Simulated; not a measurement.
Crystal: CaAs2Pd2.

```
Pd As Ca
1.0
    -2.15490    2.15490    5.11336
     2.15490   -2.15490    5.11336
     2.15490    2.15490   -5.11336
Pd As Ca
2 2 1
Direct
  0.25000 0.75000 0.50000
  0.75000 0.25000 0.50000
  0.62025 0.62025 0.00000
  0.37975 0.37975 0.00000
  0.00000 0.00000 0.00000
```

The cell is a database's computed one.

| Property | Result |
| --- | --- |
| Program | unnamed code |
| Task | relaxation of cell and atoms |
| Functional | PBE |
| Potentials or basis | built-in PAW |
| Cutoff | 420 eV (not typed: the program's choice for these potentials) |
| k mesh | 9 × 9 × 9 |
| Occupations | fermi-dirac, width 0.05 eV |
| Spin | no spin polarisation |

At the start: volume 19.00 Å³/atom.

Q: Where does the relaxation end?

A: It ends after 5 steps and the volume is 19.44 Å³/atom (+2.3 %); space group I4/mmm (No. 139, to 0.05 Å).

The path:
```tsv
step	energy change (eV)	largest force (eV/Å)	volume (Å³)
1	0.0000	0.0005	94.98
2	-0.0132	0.0816	97.39
3	-0.0137	0.0262	97.19
4	-0.0138	0.0012	97.19
5	-0.0143	0.0012	97.19
```

Final structure:
```yaml
crystal:
  lattice:
    - [-2.17702, 2.17702, 5.12689]
    - [2.17702, -2.17702, 5.12689]
    - [2.17702, 2.17702, -5.12689]
  atoms:
    - { symbol: Pd, position: [0.25000, 0.75000, 0.50000] }
    - { symbol: Pd, position: [0.75000, 0.25000, 0.50000] }
    - { symbol: As, position: [0.62141, 0.62141, 0.00000] }
    - { symbol: As, position: [0.37859, 0.37859, 0.00000] }
    - { symbol: Ca, position: [0.00000, 0.00000, 0.00000] }
```

Caveat: the plane-wave basis is chosen anew once the cell has moved, so the energies of steps on either side of that aren't comparable.

The PBE cell relaxation behind this (5 atoms in its input) took 29 s of wall time on 2 threads of Intel Xeon Platinum 8488C (Sapphire Rapids), with a peak memory of 0.66 GiB. The command was `dft run input.yaml --threads 2 --pin off --max-ram 5632MiB --backend cpu --events-out ev --progress --plain --runs-dir out`. The host was shared with other jobs. The program was a development build.
